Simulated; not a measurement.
The system is TlI.

```
Tl I
1.0
     4.19800    0.00000    0.00000
     0.00000    4.19800    0.00000
     0.00000    0.00000    4.19800
Tl I
1 1
Direct
  0.00000 0.00000 0.00000
  0.50000 0.50000 0.50000
```

```yaml
Program: an electronic-structure code
Task: relaxation of cell and atoms
Functional: RPBE
Potentials_or_basis: built-in PAW
Cutoff: 420 eV
Density_cutoff: 1680 eV
k_mesh: 6 × 6 × 6
Occupations: gaussian, width 0.1 eV
Spin: spin-orbit coupling, no magnetisation
```

At the start: pressure 2.7 GPa; volume 36.99 Å³/atom.

Task: Where does the relaxation end?

Result: Over 7 steps the energy falls by 46.0 meV/atom and the volume is 43.23 Å³/atom (+16.9 %); space group Pm-3m (No. 221, to 0.05 Å).

The path:
| step | energy change (eV) | largest force (eV/Å) | pressure (GPa) | volume (Å³) |
| --- | --- | --- | --- | --- |
| 1 | 0.0000 | 0.0000 | 2.69 | 73.98 |
| 2 | -0.0112 | 0.0000 | 2.47 | 74.68 |
| 3 | -0.0304 | 0.0000 | 2.08 | 76.03 |
| 4 | -0.0526 | 0.0000 | 1.58 | 77.98 |
| 5 | -0.0726 | 0.0000 | 1.04 | 80.45 |
| 6 | -0.0864 | 0.0000 | 0.52 | 83.32 |
| 7 | -0.0920 | 0.0000 | 0.06 | 86.47 |

Final structure:
```
CELL_PARAMETERS angstrom
4.42196 0.00000 0.00000
0.00000 4.42196 0.00000
0.00000 0.00000 4.42196
ATOMIC_POSITIONS crystal
Tl 0.00000 0.00000 0.00000
I 0.50000 0.50000 0.50000
```

Caveat: the potentials were made for another functional, which shifts forces and pressure; the volume moved by over 15 %.

The RPBE cell relaxation with spin-orbit coupling behind this (2 atoms in its input) took 8.5 min of wall time on 2 threads of Arm Neoverse V2. The host was shared with other jobs. The program was a development build.
